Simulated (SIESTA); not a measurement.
In2Au:

```
Au In
1.0
     0.00000    3.25100    3.25100
     3.25100    0.00000    3.25100
     3.25100    3.25100    0.00000
Au In
1 2
Direct
  0.00000 0.00000 0.00000
  0.75000 0.75000 0.75000
  0.25000 0.25000 0.25000
```

| Quantity | Value |
| --- | --- |
| Program | SIESTA 5.4.2 |
| Task | single point |
| Functional | PBE |
| Potentials or basis | PseudoDojo 0.4 standard (PBE files) |
| Basis | DZP (energy shift 0.003 Ry; two zetas on semicore shells) |
| Grid cutoff | 800 Ry |
| Energy shift | 0.003 Ry |
| k mesh | 7 × 7 × 7 |
| Occupations | fermi-dirac, width 0.05 eV |
| Spin | no spin polarisation |

On this cell: pressure 6.8 GPa; largest force zero by symmetry; band gap on the k mesh none (metal or under the smearing width).

The same run follows on a disturbed copy (atoms moved at random, drawn with an rms of 0.05 Å):

```
Au In
1.0
     0.00000    3.25100    3.25100
     3.25100    0.00000    3.25100
     3.25100    3.25100    0.00000
Au In
1 2
Cartesian
  0.0200 0.0297 0.0156
  4.9081 4.8397 4.9181
  1.5866 1.5791 1.6154
```

Task: What changes?

Result: The energy (extrapolated to zero smearing) moves by +12.0 meV/atom; pressure 7.2 GPa; largest force 0.606 eV/Å; band gap on the k mesh none (metal or under the smearing width).

Forces on the atoms (eV/Å):
```
Au  -0.236 -0.552 -0.080
In  -0.135  0.219 -0.172
In   0.371  0.332  0.252
```

Stress tensor (GPa, compression positive):
```
7.30 0.96 0.19
0.96 7.02 1.12
0.19 1.12 7.29
```

Caveats: short orbitals over semicore shells can move pressures by several GPa; the basis of atomic orbitals isn't converged, which shifts pressures, moduli and gaps.

Run times: two timed runs behind this (PBE single point; inputs of 3 atoms) took 2.3 min of wall time each, on one thread of Arm Neoverse V1. Launch command of the longer: `siesta In2Au.fdf > In2Au.out 2>&1`. The hosts were shared with other jobs.
